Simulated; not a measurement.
# CuCl: stress in a strained cell

CuCl is deformed so: equal xx and yy strain of -3 %. What stress and forces result, by LAPW, PAW and all-electron datasets made for the crystal?

Program: an electronic-structure code. Level of theory: DFT PBE, scalar-relativistic. These are calculated values, not measurements.

## Step 1: The structure to begin with

The structure is hexagonal, space group P6_3mc (No. 186). The conventional cell has a = 3.910 Å, b = 3.910 Å, c = 6.420 Å, α = 90.00°, β = 90.00°, γ = 120.00°. Around Cu (site symmetry 3m) lie 4 Cl at 2.38 to 2.47 Å. Around Cl (site symmetry 3m) lie 4 Cu at 2.38 to 2.47 Å.

Coordinates:

```
CELL_PARAMETERS angstrom
3.91000 0.00000 0.00000
-1.95500 3.38616 0.00000
0.00000 0.00000 6.42000
ATOMIC_POSITIONS crystal
Cu 0.33333 0.66667 0.00000
Cu 0.66667 0.33333 0.50000
Cl 0.33333 0.66667 0.38500
Cl 0.66667 0.33333 0.88500
```

Atoms are numbered in the order of the input: Cu1, Cu2, Cl3, Cl4.

## Step 2: After the deformation

Space group P6_3mc before, P6_3mc after.

## Step 3: Full-potential LAPW

The input, input.yaml:

```yaml
crystal:
  lattice:
    - [3.7927002819, 0.0, 0.0]
    - [-1.8963501409, 3.2845747931, 0.0]
    - [0.0, 0.0, 6.42]
  atoms:
    - { symbol: Cu, position: [0.3333333333, 0.6666666667, 0.0] }
    - { symbol: Cu, position: [0.6666666667, 0.3333333333, 0.5] }
    - { symbol: Cl, position: [0.3333333333, 0.6666666667, 0.385] }
    - { symbol: Cl, position: [0.6666666667, 0.3333333333, 0.885] }
kpoints:
  mp_grid: { grid: [12, 12, 7] }
  band_path:
    path:
      - [0.0, 0.0, 0.0]
      - [0.5, 0.0, 0.0]
      - [0.3333333333, 0.3333333333, 0.0]
      - [0.0, 0.0, 0.0]
      - [0.0, 0.0, 0.5]
      - [0.5, 0.0, 0.5]
      - [0.3333333333, 0.3333333333, 0.5]
      - [0.0, 0.0, 0.5]
      - [0.5, 0.0, 0.5]
    npoints: 5
scf:
  occupations: { method: fermi_dirac, width: 0.03 }
hamiltonian:
  xc: pbe
  pseudopotentials: { kind: all_electron, lapw: { basis_error: 0.001 } }
output:
  forces: true
  stress: true
  eigenvalues: true
```

Launch:

```
$ dft run input.yaml --threads 1 --pin off --max-ram 6144MiB --backend cpu --events-out ev --progress --plain --runs-dir out
```

## Step 4: PAW on the default files

The input, input.yaml:

```yaml
crystal:
  lattice:
    - [3.7927002819, 0.0, 0.0]
    - [-1.8963501409, 3.2845747931, 0.0]
    - [0.0, 0.0, 6.42]
  atoms:
    - { symbol: Cu, position: [0.3333333333, 0.6666666667, 0.0] }
    - { symbol: Cu, position: [0.6666666667, 0.3333333333, 0.5] }
    - { symbol: Cl, position: [0.3333333333, 0.6666666667, 0.385] }
    - { symbol: Cl, position: [0.6666666667, 0.3333333333, 0.885] }
kpoints:
  mp_grid: { grid: [12, 12, 7] }
scf:
  occupations: { method: fermi_dirac, width: 0.03 }
hamiltonian:
  xc: pbe
  pseudopotentials: { kind: paw }
output:
  forces: true
  stress: true
  eigenvalues: true
  efg: { contact_densities: true }
```

## Step 5: All-electron PAW on datasets made for the crystal

input.yaml, as its differences from that of step 4:

```diff
@@ -16,3 +16,3 @@
   xc: pbe
-  pseudopotentials: { kind: paw }
+  pseudopotentials: { kind: all_electron, datasets: crystal }
 output:
```

(Steps that only read results are left out.)

Q: Predict the outcome of this session. Wanted: pressure; largest shear or deviatoric stress.

**Answer**, as computed:

```
                                 quantity                                           value
                                 pressure  LAPW 0.43, PAW 0.39, crystal datasets 0.42 GPa
largest shear or deviatoric stress (LAPW)                                        1.94 GPa
```

**Reading.** The largest part of the stress beyond the pressure is 1.94 GPa in size, in the zz component; the atoms are carried along and not relaxed. No run of the undeformed cell stands beside it, so the pressure holds what the given cell had before the change. PAW: stress within 0.04 GPa of LAPW, forces within 1 meV/Å. Crystal datasets: stress within 0.01 GPa of LAPW, forces within 1 meV/Å.

Run times: 3 timed runs behind this (inputs of 4 atoms) took 7.8 to 62 s of wall time each, on one thread of Intel Xeon 6975P-C (Granite Rapids). The hosts were shared, so the times are rough. The program was a development build.
